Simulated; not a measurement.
NaIn (Fd-3m)

All numbers below come from an electronic-structure code, DFT PBE, scalar-relativistic, plane waves, PAW.

Settings: cutoff 420 eV, Γ-centred mesh 10×10×10 on the computed 4-atom cell, Gaussian smearing of 0.10 eV; no spin polarisation.

The structure is relaxed at this level of theory with its symmetry kept. Whether it is the stable form of this composition wasn't checked.

```yaml
crystal:
  lattice:
    - [0.00000, 3.73337, 3.73337]
    - [3.73337, 0.00000, 3.73337]
    - [3.73337, 3.73337, 0.00000]
  atoms:
    - { symbol: Na, position: [0.00000, 0.00000, 0.00000] }
    - { symbol: Na, position: [0.25000, 0.25000, 0.25000] }
    - { symbol: In, position: [0.50000, 0.50000, 0.50000] }
    - { symbol: In, position: [0.75000, 0.75000, 0.75000] }
```

Question: Formation energy from the elements' standard states (uncorrected)?

Answer: -0.157 eV/atom.

Question: Density of states at the Fermi level?

Answer: 0.92 states/eV per cell.

Question: Löwdin character within 0.5 eV of the Fermi level?

Answer: In 5p 62 %, In 5s 19 %, Na 3s 15 %.

Question: Bader charges (e)?

Answer: Na (2 in the cell) 0.74, In (2 in the cell) -0.74.

Cost: 1 run of about 0.85 core-minutes, on Intel Xeon Platinum 8488C (Sapphire Rapids) (shared hosts).